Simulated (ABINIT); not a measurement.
Crystal: HgF2.

```
Hg F
1.0
     0.00000    2.77000    2.77000
     2.77000    0.00000    2.77000
     2.77000    2.77000    0.00000
Hg F
1 2
Cartesian
  0.0000 0.0000 0.0000
  4.1550 4.1550 4.1550
  1.3850 1.3850 1.3850
```

Base run:

| Item | Value |
| --- | --- |
| Program | ABINIT 10.8.3 (patched build) |
| Functional | PBEsol |
| Potentials or basis | PseudoDojo NC SR PBEsol v0.4.1 standard |
| Cutoff | 1143 eV |
| k mesh | 8 × 8 × 8 |
| Occupations | fermi-dirac, width 0.05 eV |
| Spin | no spin polarisation |

Its results: band gap on the k mesh 0.80 eV, direct; pressure -0.4 GPa.

Question: The run is repeated on the same cell with these changes: functional from PBEsol to LDA; potentials or basis from PseudoDojo NC SR PBEsol v0.4.1 standard to JTH PAW LDA v2.0; cutoff from 1143 eV to 626 eV; valence electrons from 34 to 26. What comes out?

Answer: Band gap on the k mesh 0.66 eV, direct; pressure -4.9 GPa.

Caveats: spin-orbit coupling is left out, which moves the levels of the heavy elements.

Wall times with 3 atoms in the input: PBEsol single point, 25 s; LDA band structure, 34 s. They ran on 4 MPI ranks of Intel Xeon Platinum 8488C (Sapphire Rapids). Launch command: `mpirun --bind-to none -np 4 abinit run.abi > log 2>&1`. Each time covers all that its run computed. The hosts were shared with other jobs.
